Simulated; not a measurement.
Crystal: Bi2S2O.

```
CELL_PARAMETERS angstrom
3.95410 0.00000 0.00000
0.00000 3.95410 0.00000
0.00000 0.00000 14.05058
ATOMIC_POSITIONS crystal
Bi 0.00000 0.50000 0.41091
Bi 0.50000 0.00000 0.58909
Bi 0.50000 0.00000 0.13350
Bi 0.00000 0.50000 0.86650
S 0.50000 0.00000 0.31251
S 0.00000 0.50000 0.68749
S 0.00000 0.50000 0.10569
S 0.50000 0.00000 0.89431
O 0.50000 0.50000 0.50000
O 0.00000 0.00000 0.50000
```

The cell comes from a database or a generator and needn't be the stable form of this composition.

```yaml
Program: an electronic-structure code
Task: relaxation of cell and atoms
Functional: PBEsol
Potentials_or_basis: built-in PAW
Cutoff: "420 eV (not typed: the program's choice for these potentials)"
k_mesh: 7 × 7 × 2
Occupations: fermi-dirac, width 0.05 eV
Spin: no spin polarisation
```

At the start: volume 21.97 Å³/atom.

Q: How do energy, volume and symmetry change on relaxing?

A: It ends after 6 steps and the volume is 21.45 Å³/atom (-2.3 %); space group P4/nmm (No. 129, to 0.05 Å).

The path:
```
step  energy change (eV)  largest force (eV/Å)  volume (Å³)
   1              0.0000                0.1314       219.68
   2             -0.0295                0.0285       215.38
   3             -0.0311                0.0193       214.73
   4             -0.0315                0.0226       214.58
   5             -0.0316                0.0032       214.54
   6             -0.0274                0.0036       214.54
```

Final structure:
```
Bi S O
1.0
     3.93368    0.00000    0.00000
     0.00000    3.93368    0.00000
     0.00000    0.00000   13.86490
Bi S O
4 4 2
Direct
  0.00000 0.50000 0.40912
  0.50000 0.00000 0.59088
  0.50000 0.00000 0.13203
  0.00000 0.50000 0.86797
  0.50000 0.00000 0.31327
  0.00000 0.50000 0.68673
  0.00000 0.50000 0.10453
  0.50000 0.00000 0.89547
  0.50000 0.50000 0.50000
  0.00000 0.00000 0.50000
```

Caveat: the plane-wave basis is chosen anew once the cell has moved, so the energies of steps on either side of that aren't comparable; this functional lacks dispersion, which binds the layers, so the pressure and a relaxed spacing across them are unreliable; the PAW data sets come from PBE, with cores solved anew for the run's functional, which leaves a small shift of forces and pressure.

The PBEsol cell relaxation behind this (10 atoms in its input) took 27 s on 4 threads of Intel Xeon Platinum 8375C (Ice Lake), with a peak memory of 0.84 GiB. Command: `dft run input.yaml --threads 4 --pin off --max-ram 11264MiB --backend cpu --events-out ev --progress --plain --runs-dir out`. The host was shared with other jobs. The program was a development build.
